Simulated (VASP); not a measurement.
# MoSe2 (P6_3/mmc) in VASP: further runs

One crystal, MoSe2, is run at these levels: MS2, PBE, LDA, r2SCAN; tasks: band structure.

All numbers are computed with VASP 6.6.1; they aren't measurements. Logs are shortened: lines on timing, memory, paths and dates and some standing lists are left out, and cuts for length are marked.

## (1) The structure

Symmetry: P6_3/mmc, No. 194, hexagonal system. The conventional cell has a = 3.288 Å, b = 3.288 Å, c = 12.900 Å, α = 90.00°, β = 90.00°, γ = 120.00°. Mo (site symmetry -6m2) is surrounded by 6 Se at 2.49 Å. Se (site symmetry 3m) is surrounded by 3 Mo at 2.49 Å.

## (2) Band structure, MS2

The input, INCAR:

```
PREC = Accurate
ENCUT = 520
EDIFF = 1E-6
ISMEAR = -1
SIGMA = 0.05
LREAL = False
LASPH = True
NELM = 80
ALGO = Normal
ISIF = 2
LWAVE = False
LCHARG = False
LMAXMIX = 4
METAGGA = MS2
LMIXTAU = True
NBANDS = 35
```

The input, KPOINTS:

```
regular mesh
0
Gamma
  9 9 2
```

The input, POSCAR:

```
MoSe2
1.0
    3.2880000000      0.0000000000      0.0000000000
   -1.6440000000      2.8474915276      0.0000000000
    0.0000000000      0.0000000000     12.9000000000
Mo Se
2 4
Direct
    0.6666666667      0.3333333333      0.7500000000
    0.3333333333      0.6666666667      0.2500000000
    0.6666666667      0.3333333333      0.3750000000
    0.3333333333      0.6666666667      0.8750000000
    0.6666666667      0.3333333333      0.1250000000
    0.3333333333      0.6666666667      0.6250000000
```

The input, KPOINTS_OPT:

```
path GMKGALHA,LM,KH
10
line-mode
reciprocal
 0.0000000000  0.0000000000  0.0000000000  G
 0.5000000000  0.0000000000  0.0000000000  M

 0.5000000000  0.0000000000  0.0000000000  M
 0.3333333333  0.3333333333  0.0000000000  K

 0.3333333333  0.3333333333  0.0000000000  K
 0.0000000000  0.0000000000  0.0000000000  G

 0.0000000000  0.0000000000  0.0000000000  G
 0.0000000000  0.0000000000  0.5000000000  A

 0.0000000000  0.0000000000  0.5000000000  A
 0.5000000000  0.0000000000  0.5000000000  L

 0.5000000000  0.0000000000  0.5000000000  L
 0.3333333333  0.3333333333  0.5000000000  H

 0.3333333333  0.3333333333  0.5000000000  H
 0.0000000000  0.0000000000  0.5000000000  A

 0.5000000000  0.0000000000  0.5000000000  L
 0.5000000000  0.0000000000  0.0000000000  M

 0.3333333333  0.3333333333  0.0000000000  K
 0.3333333333  0.3333333333  0.5000000000  H
```

Potentials or basis: VASP PAW PBE potentials, release 64 (Mo_sv, Se).

On the command line:

```sh
$ cat potpaw_PBE.64/Mo_sv/POTCAR potpaw_PBE.64/Se/POTCAR > POTCAR
$ mpirun -np 1 vasp_std > vasp.out
```

OUTCAR:

```text
PREC = Accurate
   ENCUT = 520
   EDIFF = 1E-6
   ISMEAR = -1
   LREAL = False
   LASPH = True
   NELM = 80
   ISIF = 2
   METAGGA = MS2

 ion  position               nearest neighbor table
   1  0.667  0.333  0.750-   4 2.49   6 2.49   4 2.49   6 2.49   4 2.49   6 2.49
   2  0.333  0.667  0.250-   3 2.49   5 2.49   3 2.49   5 2.49   3 2.49   5 2.49
   3  0.667  0.333  0.375-   2 2.49   2 2.49   2 2.49
   4  0.333  0.667  0.875-   1 2.49   1 2.49   1 2.49
   5  0.667  0.333  0.125-   2 2.49   2 2.49   2 2.49
   6  0.333  0.667  0.625-   1 2.49   1 2.49   1 2.49

  LATTYP: Found a hexagonal cell.
 ALAT       =     3.2880000000
 C/A-ratio  =     3.9233576642

  Lattice vectors:

 A1 = (   3.2880000000,   0.0000000000,   0.0000000000)
 A2 = (  -1.6440000000,   2.8474915276,   0.0000000000)
 A3 = (   0.0000000000,   0.0000000000,  12.9000000000)

Analysis of symmetry for initial positions (statically):
=====================================================================
 Subroutine PRICEL returns:
 Original cell was already a primitive cell.

 Routine SETGRP: Setting up the symmetry group for a
 hexagonal supercell.

 Subroutine GETGRP returns: Found 24 space group operations
 (whereof 12 operations were pure point group operations)
 out of a pool of 24 trial point group operations.

The static configuration has the point symmetry D_3d.
 The point group associated with its full space group is D_6h.

Analysis of symmetry for dynamics (positions and initial velocities):
=====================================================================
 Subroutine PRICEL returns:
 Original cell was already a primitive cell.

 Routine SETGRP: Setting up the symmetry group for a
 hexagonal supercell.

 Subroutine GETGRP returns: Found 24 space group operations
 (whereof 12 operations were pure point group operations)
 out of a pool of 24 trial point group operations.

The dynamic configuration has the point symmetry D_3d.
 The point group associated with its full space group is D_6h.

 Subroutine INISYM returns: Found 24 space group operations
 (whereof 12 operations are pure point group operations),
 and found     1 'primitive' translations

----------------------------------------------------------------------------------------

                                     Primitive cell

  volume of cell :     120.7769

  direct lattice vectors                    reciprocal lattice vectors
     3.288000000  0.000000000  0.000000000     0.304136253  0.175593148  0.000000000
[... 97 lines left out ...]
   IBRION =     -1    ionic relax: 0-MD 1-quasi-New 2-CG
   NFREE  =      0    steps in history (QN), initial steepest desc. (CG)
   ISIF   =      2    stress and relaxation
   ISYM   =      2    0-nonsym 1-usesym 2-fastsym
   POTIM  = 0.5000    time-step for ionic-motion
   TEBEG  =    0.0;   TEEND  =   0.0 temperature during run
   PSTRESS=    0.0 pullay stress
   NELECT =      52.0000    total number of electrons
   NUPDOWN=      -1.0000    fix difference up-down
   EMIN   =  10.00;   EMAX   =-10.00  energy-range for DOS
   EFERMI =   0.00;   METHOD = LEGACY
   ISMEAR =    -1;   SIGMA  =   0.05  broadening in eV -4-tet -1-fermi 0-gaus
   EFERMI_NEDOS =   21; number of points for ismear=-14 and -15
   IALGO  =     38    algorithm
   IMIX   =      4    mixing-type and parameters
     AMIX     =   0.40;   BMIX     =  1.00
     AMIX_MAG =   1.60;   BMIX_MAG =  1.00
  volume/ion in A,a.u.               =      20.13       135.84
  Fermi-wavevector in a.u.,A,eV,Ry     =   1.236179  2.336039 20.791580  1.528138
  Thomas-Fermi vector in A             =   2.370798
   LORBIT       =      0    0 simple, 1 ext, 2 COOP (PROOUT), +10 PAW based schemes
   METAGGA = MS2    functional components
   LHFCALC =     F    Hartree Fock is set to
   AEXX    =    0.0000 exact exchange contribution
   IVDW    =     0    specifies the selected vdW correction
   LEPSILON=     F    determine dielectric tensor
   LRPA    =     F    only Hartree local field effects (RPA)
 non-spin polarized calculation
  energy-cutoff  :      520.00
  volume of cell :      120.78
 maximum number of plane-waves:      3288
   NGX = 13   NGY = 13   NGZ = 47

 number of electron      52.0000002 magnetization

 Free energy of the ion-electron system (eV)
  ---------------------------------------------------
  ext. energy  EPLUGINS =         0.00000000
  ---------------------------------------------------
  free energy    TOTEN  =       -42.21434043 eV

  energy without entropy =      -42.21433715  energy(sigma->0) =      -42.21433879

 E-fermi :   6.8191     XC(G=0): -11.0114

 val. band max:        6.4014402112   @ k =   0.0000   0.0000   0.0000
 cond. band min:       7.3442068747   @ k =   0.3333   0.3333   0.0000
 fundamental gap:      0.9427666635
 Fermi energy:         6.8190784742

 k-point     1 :       0.0000    0.0000    0.0000
  band No.  band energies     occupation
      1     -56.2077      2.00000
      2     -56.2077      2.00000
      3     -29.7487      2.00000
      4     -29.7486      2.00000
      5     -29.6223      2.00000
      6     -29.6223      2.00000
[... 901 lines left out ...]
     34      10.6381      0.00000
     35      12.7412      0.00000

------------------------ aborting loop because EDIFF is reached ----------------------------------------

  FORCE on cell =-STRESS in cart. coord.  units (eV):
  Direction    XX          YY          ZZ          XY          YZ          ZX
  --------------------------------------------------------------------------------------
  -------------------------------------------------------------------------------------
  Total        2.3129355      2.3129355      6.7972066     -0.0000000      0.0000000      0.0000000
  in kB       30.6824574     30.6824574     90.1689670     -0.0000000      0.0000000      0.0000000
  external PRESSURE =      50.5112939 kB  Pullay stress =       0.0000000 kB

 VOLUME and BASIS-vectors are now :
 -----------------------------------------------------------------------------
  energy-cutoff  :      520.00
  volume of cell :      120.78
      direct lattice vectors                 reciprocal lattice vectors
     3.288000000  0.000000000  0.000000000     0.304136253  0.175593148  0.000000000
    -1.644000000  2.847491528  0.000000000     0.000000000  0.351186295  0.000000000
     0.000000000  0.000000000 12.900000000     0.000000000  0.000000000  0.077519380

 POSITION                                       TOTAL-FORCE (eV/Angst)
 -----------------------------------------------------------------------------------
      1.64400      0.94916      9.67500        -0.000000     -0.000000      0.000000
     -0.00000      1.89833      3.22500         0.000000      0.000000      0.000000
      1.64400      0.94916      4.83750         0.000000     -0.000000      0.861041
     -0.00000      1.89833     11.28750         0.000000      0.000000      0.861041
      1.64400      0.94916      1.61250         0.000000     -0.000000     -0.861041
     -0.00000      1.89833      8.06250        -0.000000      0.000000     -0.861041
 -----------------------------------------------------------------------------------
    total drift:                               -0.000000      0.000000     -0.000000

  FREE ENERGIE OF THE ION-ELECTRON SYSTEM (eV)
  ---------------------------------------------------
  free  energy   TOTEN  =       -42.2143404263 eV

  energy  without entropy=      -42.2143371505  energy(sigma->0) =      -42.21433879
```

Wall time 15 min (1 thread of Intel Xeon Platinum 8488C (Sapphire Rapids), shared host); peak memory 0.31 GiB.

Results:

- Free energy: -42.2143 eV
- Pressure: 5.1 GPa
- Largest force: 0.861 eV/Å
- Band gap on the k mesh: 0.94 eV, indirect (least direct gap 1.39 eV)
- Band gap along the path: 0.94 eV, indirect (least direct gap 1.39 eV)

Forces on the atoms (eV/Å):
```
Mo   0.000  0.000  0.000
Mo   0.000  0.000  0.000
Se   0.000  0.000  0.861
Se   0.000  0.000  0.861
Se   0.000  0.000 -0.861
Se   0.000  0.000 -0.861
```

Levels at the corners of the path, in eV from the valence-band top:
| point | band 22 | band 23 | band 24 | band 25 | band 26 | band 27 | band 28 | band 29 | band 30 | band 31 |
| --- | --- | --- | --- | --- | --- | --- | --- | --- | --- | --- |
| Γ | -1.79 | -1.79 | -1.07 | -0.95 | 0.00 | 2.61 | 2.61 | 2.66 | 2.66 | 2.83 |
| M | -2.29 | -1.40 | -1.35 | -1.24 | -1.20 | 1.48 | 1.52 | 1.84 | 2.08 | 3.00 |
| M | -2.29 | -1.40 | -1.35 | -1.24 | -1.20 | 1.48 | 1.52 | 1.84 | 2.08 | 3.00 |
| K | -3.68 | -2.51 | -2.51 | -0.62 | -0.45 | 0.94 | 0.94 | 1.98 | 2.79 | 2.79 |
| K | -3.68 | -2.51 | -2.51 | -0.62 | -0.45 | 0.94 | 0.94 | 1.98 | 2.79 | 2.79 |
| Γ | -1.79 | -1.79 | -1.07 | -0.95 | 0.00 | 2.61 | 2.61 | 2.66 | 2.66 | 2.83 |
| Γ | -1.79 | -1.79 | -1.07 | -0.95 | 0.00 | 2.61 | 2.61 | 2.66 | 2.66 | 2.83 |
| A | -1.81 | -1.81 | -1.81 | -0.21 | -0.21 | 2.62 | 2.62 | 2.62 | 2.62 | 2.92 |
| A | -1.81 | -1.81 | -1.81 | -0.21 | -0.21 | 2.62 | 2.62 | 2.62 | 2.62 | 2.92 |
| L | -2.42 | -1.30 | -1.30 | -1.29 | -1.29 | 1.50 | 1.50 | 1.97 | 1.97 | 3.41 |
| L | -2.42 | -1.30 | -1.30 | -1.29 | -1.29 | 1.50 | 1.50 | 1.97 | 1.97 | 3.41 |
| H | -3.37 | -2.66 | -2.66 | -0.54 | -0.54 | 0.94 | 0.94 | 2.43 | 2.43 | 2.83 |
| H | -3.37 | -2.66 | -2.66 | -0.54 | -0.54 | 0.94 | 0.94 | 2.43 | 2.43 | 2.83 |
| A | -1.81 | -1.81 | -1.81 | -0.21 | -0.21 | 2.62 | 2.62 | 2.62 | 2.62 | 2.92 |
| L | -2.42 | -1.30 | -1.30 | -1.29 | -1.29 | 1.50 | 1.50 | 1.97 | 1.97 | 3.41 |
| M | -2.29 | -1.40 | -1.35 | -1.24 | -1.20 | 1.48 | 1.52 | 1.84 | 2.08 | 3.00 |
| K | -3.68 | -2.51 | -2.51 | -0.62 | -0.45 | 0.94 | 0.94 | 1.98 | 2.79 | 2.79 |
| H | -3.37 | -2.66 | -2.66 | -0.54 | -0.54 | 0.94 | 0.94 | 2.43 | 2.43 | 2.83 |

Caveat: the PAW data sets were made with another functional, which shifts forces and pressure a little; the cell's inner coordinates are idealised or old, which leaves forces on the atoms.

(Continued in part 2 of 2.)
